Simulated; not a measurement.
# TlSe: the band gap up the ladder of functionals

The task here is to estimate one member of a computed series from the others.

The runs shown are made with an electronic-structure code. PAW datasets, plane waves. Calculated at 0 K for a non-magnetic cell.

## The structure to begin with

The cell was relaxed beforehand with r2SCAN+rVV10.

It is tetragonal, I4/mcm (No. 140); conventional cell a = 8.022 Å, c = 7.028 Å, 28.27 Å³ an atom. Tl has 8 Se at 3.43 Å and 2 Tl at 3.51 Å; Tl has 4 Se at 2.70 Å; Se has 6 Tl at 2.70–3.43 Å.

Structure file:

```cif
data_structure
_symmetry_space_group_name_H-M 'I4/mcm'
_symmetry_Int_Tables_number 140
_cell_length_a 8.0224
_cell_length_b 8.0224
_cell_length_c 7.0281
_cell_angle_alpha 90.000
_cell_angle_beta 90.000
_cell_angle_gamma 90.000
_cell_volume 452.32
loop_
_atom_site_label
_atom_site_type_symbol
_atom_site_symmetry_multiplicity
_atom_site_Wyckoff_symbol
_atom_site_fract_x
_atom_site_fract_y
_atom_site_fract_z
_atom_site_occupancy
Tl1 Tl 4 a 0.00000 0.00000 0.75000 1
Tl2 Tl 4 b 0.00000 0.50000 0.25000 1
Se1 Se 8 h 0.68019 0.18019 0.00000 1
```

The first run:

Input file input.yaml:

```yaml
crystal:
  lattice:
    - [-4.0111784266, 4.0111784266, 3.5140642197]
    - [4.0111784266, -4.0111784266, 3.5140642197]
    - [4.0111784266, 4.0111784266, -3.5140642197]
  atoms:
    - { symbol: Tl, position: [0.75, 0.75, 0.0] }
    - { symbol: Tl, position: [0.25, 0.25, 0.0] }
    - { symbol: Tl, position: [0.75, 0.25, 0.5] }
    - { symbol: Tl, position: [0.25, 0.75, 0.5] }
    - { symbol: Se, position: [0.1801853931, 0.6801853931, 0.8603707863] }
    - { symbol: Se, position: [0.3198146069, 0.1801853931, 0.5] }
    - { symbol: Se, position: [0.6801853931, 0.8198146069, 0.5] }
    - { symbol: Se, position: [0.8198146069, 0.3198146069, 0.1396292137] }
kpoints:
  mp_grid: { grid: [6, 6, 6] }
  band_path:
    path:
      - [[0.0, 0.0, 0.0], [-9.596563363915e-18, 9.596563363915e-18, 0.5], [-0.5, 0.5, 0.5], [0.0, 0.0, 0.0], [0.4418736931922, 0.4418736931922, -0.4418736931922]]
      - [[-0.4418736931922, 0.5581263068078, 0.4418736931922], [-0.5, 0.5, 0.5]]
      - [[-9.596563363915e-18, 9.596563363915e-18, 0.5], [0.25, 0.25, 0.25], [9.478030900489e-18, 0.5, -9.478030900489e-18], [0.0, 0.0, 0.0]]
    npoints: 10
hamiltonian:
  xc: pbe
scf:
  occupations: { method: fermi_dirac, width: 0.02 }
  n_extra_bands: 6
output:
  forces: true
  stress: true
  eigenvalues: true
  write_density: true
  write_potential: true
  elf: true
  volumetric_format: npy
```

Started as:

```bash
$ dft run input.yaml --threads 2 --pin off --max-ram 29491MiB --backend cpu --events-out ev --progress --plain --runs-dir out
```

Steps of the session up to this table: PBE bands along the symmetry lines; Single point with r2SCAN; HSE06; Single point with PBE+SOC; PBE0 at the same geometry; LDA at the same geometry.

One table of the session follows, with a row left open; its other results are not shown here.

| level | gap (eV) |
| --- | --- |
| PBE | -0.05 |
| r2SCAN | 0.16 |
| HSE06 | 0.48 |
| PBE+SOC | ? |
| PBE0 | 1.06 |
| LDA | -0.14 |

Q: Estimate the row for PBE+SOC from the others.

As computed: gap (eV): -0.08. In the column «gap (eV)» it lies between LDA (-0.14) and PBE (-0.05).

Meshes: PBE 6×6×6, r2SCAN 6×6×6, HSE06 4×4×4, PBE+SOC 6×6×6, PBE0 4×4×4, LDA 6×6×6

Caveats from the session: Warnings in the runs' records: stress scf threshold loose, stress exchange threshold loose.

Cost: 6 timed runs behind this (inputs of 8 atoms) needed 10 s to 2.6 min of wall time each (median 25 s), on 2 threads of AMD EPYC 7R13 (Zen 3), plus one NVIDIA H100 GPU for 3 of the runs. For example: LDA single point, 10 s on 2 threads; PBE band structure, 20 s on 2 threads; r2SCAN single point, 23 s on 2 threads; PBE0 single point, 2.5 min on one NVIDIA H100 GPU, with 2 threads; HSE06 single point, 2.6 min on one NVIDIA H100 GPU, with 2 threads. This isn't a like-for-like benchmark. The hosts were shared, so the times are rough. The program was a development build.
